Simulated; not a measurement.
# TiP under changes of volume

One of the cells (18.905 Å³/atom); the others are scaled copies at fixed shape and fractional positions:

```xyz
4
Lattice="4.2339 0.0000 0.0000 -2.1170 3.6667 0.0000 0.0000 0.0000 4.8709" Properties=species:S:1:pos:R:3 pbc="T T T"
Ti    0.0000    2.4444    1.2177
Ti    2.1170    1.2222    3.6532
P     2.1170    1.2222    1.2177
P     0.0000    2.4444    3.6532
```

The cell comes from a database or a generator and needn't be the stable form of this composition.

| Item | Value |
| --- | --- |
| Program | unnamed code |
| Functional | r2SCAN |
| Potentials or basis | built-in PAW |
| Cutoff | 500 eV (not typed: the program's choice for these potentials) |
| k mesh | 7 × 7 × 6 |
| Occupations | fermi-dirac, width 0.05 eV |
| Spin | no spin polarisation |

| volume (Å³/atom) | energy over the lowest point (meV/atom) | pressure (GPa) |
| --- | --- | --- |
| 17.770 | 19.91 | 6.8 |
| 18.148 | ? | ? |
| 18.526 | 0.79 | 1.5 |
| 18.905 | 0.00 | -0.8 |
| 19.283 | 4.33 | -2.8 |
| 19.661 | 13.30 | -4.7 |
| 20.039 | 26.46 | -6.4 |

Problem. What does the run at 18.148 Å³/atom give?

Solution. Energy over the lowest point 7.23 meV/atom; pressure 4.0 GPa.

Worked out: A Birch-Murnaghan fit of order 3 (a polynomial in V^(-2/3)) to the other rows has its minimum at 18.77 Å³/atom with B0 = V·E''(V) = 111 GPa and B' = 3.9 at fixed shape and positions, which overstates the stiffness. It gives 7.23 meV/atom at 18.148 Å³/atom, against the run's 7.23, and -dE/dV = 4.0 GPa, against 4.0.

Energies are extrapolated to zero smearing.

Caveats: the PAW data sets come from PBE, with cores solved anew for the run's functional, which leaves a small shift of forces and pressure.

Timing: 7 timed runs behind this (r2SCAN single point; inputs of 4 atoms) needed 3.9 to 5.4 s of wall time each (median 4.2 s), on 2 threads of Intel Xeon Platinum 8375C (Ice Lake). Launch command: `dft run input.yaml --threads 2 --pin off --max-ram 5632MiB --backend cpu --events-out ev --progress --plain --runs-dir out`. The hosts were shared with other jobs. The program was a development build.
